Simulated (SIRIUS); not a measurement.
**CdAs2 under changes of volume**

One of the cells (25.444 Å³/atom); the others are scaled copies at fixed shape and fractional positions:

```
Cd As
1.0
    -4.01906    4.01906    2.36282
     4.01906   -4.01906    2.36282
     4.01906    4.01906   -2.36282
Cd As
2 4
Cartesian
  0.0000 0.0000 0.0000
  0.0000 4.0191 1.1814
  2.0095 0.4960 1.7721
  0.4960 2.0095 2.9535
  2.0095 3.5231 -0.5907
  3.5231 2.0095 0.5907
```

The cell is a database's computed one.

* Program: SIRIUS 7.12.0
* Functional: PBEsol
* Potentials or basis: all-electron FP-LAPW
* Cutoff: 194 eV
* Basis: apw+lo standard
* k mesh: 5 × 5 × 5
* Occupations: fermi-dirac, width 0.05 eV
* Spin: no spin polarisation

```csv
volume (Å³/atom),energy over the lowest point (meV/atom),gap on the mesh (eV)
23.917,?,?
24.426,1.38,0.46
24.935,0.00,0.42
25.444,2.51,0.37
25.953,8.41,0.33
26.462,17.07,0.28
26.971,28.54,0.24
```

Task: What does the run at 23.917 Å³/atom give?

Result: Energy over the lowest point 7.43 meV/atom; gap on the mesh 0.50 eV.

Worked out: A Birch-Murnaghan fit of order 3 (a polynomial in V^(-2/3)) to the other rows has its minimum at 24.85 Å³/atom with B0 = V·E''(V) = 60 GPa and B' = 5.3 at fixed shape and positions, which overstates the stiffness. It gives 7.05 meV/atom at 23.917 Å³/atom, against the run's 7.43. A straight line through the other rows of the gap, of slope -2.25 eV per unit of ln V, extrapolates to 0.51 eV, against the run's 0.50.

Energies are extrapolated to zero smearing.

Caveats: an odd mesh through Γ misses points on the zone boundary, where band edges often lie. Spin-orbit coupling on As, Cd is left out.

Timing: 7 timed runs behind this (PBEsol equation of state; inputs of 6 atoms) took 6.1 to 8.2 min of wall time each (median 6.8 min), on 2 threads of Arm Neoverse V1. The hosts were shared, so the times are rough.
